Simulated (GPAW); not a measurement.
# TbO2 in GPAW: the effect of functional

Crystal: TbO2.

```xyz
3
Lattice="0.0000 2.6100 2.6100 2.6100 0.0000 2.6100 2.6100 2.6100 0.0000" Properties=species:S:1:pos:R:3 pbc="T T T"
Tb    0.0000    0.0000    0.0000
O     3.9150    3.9150    3.9150
O     1.3050    1.3050    1.3050
```

Alike in all runs:

| Item | Value |
| --- | --- |
| Program | GPAW 26.7.0 |
| Task | band structure |
| Cutoff | 800 eV |
| Basis | pw |
| k mesh | 7 × 7 × 7 |
| Occupations | fermi-dirac, width 0.05 eV |
| Spin | collinear spin, ferromagnetic start |
| Starting moments | [6.0, 0.0, 0.0] μB |

```csv
functional,potentials or basis,gap on the mesh (eV),pressure (GPa),moment (μB)
LDA,the program's PAW data sets (release 1.2.1) made for this functional,0.20,0.9,6.97
PBE,GPAW PAW data sets (gpaw-data 1.2.1),?,?,?
r2SCAN,GPAW PAW data sets (gpaw-data 1.2.1),0.74,7.8,7.00
```

**Question.** What does the run with functional PBE give?

**Answer.** gap on the mesh 0.25 eV; pressure 13.9 GPa; moment 6.98 μB.

Caveats: one-centre terms of the f shell are cut off; the magnetic or orbital state may not be the lowest; spin-orbit coupling is left out, which moves the levels of the heavy elements; without U or exact exchange the f levels are misplaced, which can close gaps and shift moments and volumes; the PAW data sets were made with another functional, which shifts forces and pressure a little (some runs); the mesh misses the band edges, which the band path finds closer together (some runs).

Wall time of the runs with 3 atoms in the input: LDA band structure, 2.5 min; PBE band structure, 2.6 min; r2SCAN band structure, 7.2 min. They ran on one thread of Arm Neoverse V2. Each time covers all that its run computed. The hosts were shared with other jobs.
